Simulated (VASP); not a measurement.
The system is TlBi2.

```
CELL_PARAMETERS angstrom
5.70866 0.00000 0.00000
-2.85433 4.94385 0.00000
0.00000 0.00000 3.39376
ATOMIC_POSITIONS crystal
Bi 0.33333 0.66667 0.50000
Bi 0.66667 0.33333 0.50000
Tl 0.00000 0.00000 0.00000
```

The cell is a database's computed one.

* Program: VASP 6.6.1
* Task: relaxation of cell and atoms
* Functional: RPBE
* Dispersion: D3
* Potentials or basis: VASP PAW PBE potentials, release 64 (Bi_d, Tl_d)
* Cutoff: 600 eV
* k mesh: 6 × 6 × 8
* Occupations: fermi-dirac, width 0.05 eV
* Spin: no spin polarisation

At the start: pressure 1.4 GPa; volume 31.93 Å³/atom.

Where does the relaxation end?

Over 5 steps the energy falls by 6.2 meV/atom and the volume is 33.15 Å³/atom (+3.8 %); space group P6/mmm (No. 191, to 0.05 Å).

The path:
| step | energy change (eV) | largest force (eV/Å) | pressure (GPa) | volume (Å³) |
| --- | --- | --- | --- | --- |
| 1 | 0.0000 | 0.0000 | 1.44 | 95.78 |
| 2 | -0.0172 | 0.0000 | -0.17 | 99.82 |
| 3 | -0.0173 | 0.0000 | -0.06 | 99.53 |
| 4 | -0.0183 | 0.0000 | -0.03 | 99.49 |
| 5 | -0.0187 | 0.0000 | 0.00 | 99.45 |

Final structure:
```xyz
3
Lattice="5.8154 0.0000 0.0000 -2.9077 5.0363 0.0000 0.0000 0.0000 3.3954" Properties=species:S:1:pos:R:3 pbc="T T T"
Bi    0.0000    3.3575    1.6977
Bi    2.9077    1.6788    1.6977
Tl    0.0000    0.0000    0.0000
```

Caveat: the PAW data sets were made with another functional, which shifts forces and pressure a little; pairwise dispersion overbinds metals, which lowers pressure and volume.

The RPBE+D3 cell relaxation behind this (3 atoms in its input) took 2.5 min of wall time on one MPI rank of Intel Xeon 6975P-C (Granite Rapids). Launch command: `mpirun -np 1 vasp_std > vasp.out`. The host was shared with other jobs, which can slow a run.
